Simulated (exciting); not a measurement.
Write the native input for exciting sodium that does the following.

```
Task                                     : single point
Functional                               : PBEsol
Potentials or basis                      : all-electron LAPW+lo, shipped species files, valence relativity iora*
rgkmax                                   : 9
k mesh                                   : 7 × 7 × 7
Occupations                              : fermi-dirac, width 0.05 eV
Spin                                     : no spin polarisation
gmaxvr (cutoff of density and potential) : 14 1/bohr
lmaxapw (and lmaxmat)                    : 10
lmaxvr                                   : 8
nempty                                   : 26
Valence relativity                       : iora*
epsengy                                  : 1e-05 Ha
epspot                                   : 1e-05 Ha
maxscl                                   : 60
Muffin-tin radii                         : Pt 2.3, In 2.3 bohr
```

Crystal: InPt3 (Yixunite).

```
Pt In
1.0
     3.98800    0.00000    0.00000
     0.00000    3.98800    0.00000
     0.00000    0.00000    3.98800
Pt In
3 1
Direct
  0.50000 0.00000 0.50000
  0.00000 0.50000 0.50000
  0.50000 0.50000 0.00000
  0.00000 0.00000 0.00000
```

One way to write it, as run:

input.xml

```xml
<input>
  <title>InPt3</title>
  <structure speciespath="./" tshift="false">
    <crystal scale="1">
      <basevect>7.536227785008 0.000000000000 0.000000000000</basevect>
      <basevect>0.000000000000 7.536227785008 0.000000000000</basevect>
      <basevect>0.000000000000 0.000000000000 7.536227785008</basevect>
    </crystal>
    <species speciesfile="Pt.xml" rmt="2.3">
      <atom coord="0.500000000000 0.000000000000 0.500000000000"/>
      <atom coord="0.000000000000 0.500000000000 0.500000000000"/>
      <atom coord="0.500000000000 0.500000000000 0.000000000000"/>
    </species>
    <species speciesfile="In.xml" rmt="2.3">
      <atom coord="0.000000000000 0.000000000000 0.000000000000"/>
    </species>
  </structure>
  <groundstate do="fromscratch" ngridk="7 7 7" rgkmax="9" gmaxvr="14" lmaxapw="10" lmaxmat="10" lmaxvr="8" xctype="GGA_PBE_SOL" stype="Fermi Dirac" swidth="0.00183747" nempty="26" ValenceRelativity="iora*" epsengy="1e-05" epspot="1e-05" maxscl="60" tforce="true" outputlevel="normal"/>
</input>
```

Potentials or basis: all-electron LAPW+lo, shipped species files, valence relativity iora*.

Run with:

```bash
$ OMP_NUM_THREADS=1 exciting_smp
```

It gave:

* Band gap on the k mesh: none (metal or under the smearing width)
* All electrons inside the program's atomic spheres: Pt 75.78; In 46.74 (radii Pt 2.3, In 2.3 bohr)

Caveat: the log's total energy holds no entropy term; the free energy is that total less TS from the occupations.

Wall time 4.9 min on 1 thread of AMD EPYC 7R43 64-Core Processor (Zen 3), with other jobs on the host, peak memory 0.2 GiB.
